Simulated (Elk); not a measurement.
AgRh: equation of state with PBE

AgRh:

```xyz
2
Lattice="2.7776 0.0000 0.0000 -1.3888 2.4055 0.0000 0.0000 0.0000 4.8086" Properties=species:S:1:pos:R:3 pbc="T T T"
Ag    0.0000    0.0000    2.4043
Rh    1.3888    0.8018    0.0000
```

The cell comes from a database or a generator and needn't be the stable form of this composition.

```
Program             : Elk 11.2.3 (patched build)
Task                : equation of state
Functional          : PBE
Potentials or basis : APW+lo converged
rgkmax              : 10
k mesh              : 11 × 11 × 6
Occupations         : fermi-dirac, width 0.05 eV
Spin                : no spin polarisation
```

```yaml
Equilibrium_volume: 15.81 Å³/atom
Bulk_modulus_at_fixed_shape_and_positions: 158 GPa
Pressure_derivative_of_the_bulk_modulus: 5.4
```

Energy against volume, from the lowest point:
| volume (Å³/atom) | energy (meV/atom) |
| --- | --- |
| 15.100 | 17.33 |
| 15.421 | 4.85 |
| 15.743 | 0.00 |
| 16.064 | 1.71 |
| 16.385 | 9.29 |
| 16.707 | 22.01 |
| 17.028 | 39.15 |

All runs of the series together: 36 min on 2 threads of Arm Neoverse V1, with other jobs on the host.

Caveat: the cell was scaled at fixed shape and fractional positions, which overstates the stiffness of a crystal with free parameters, most of all of layers and chains.
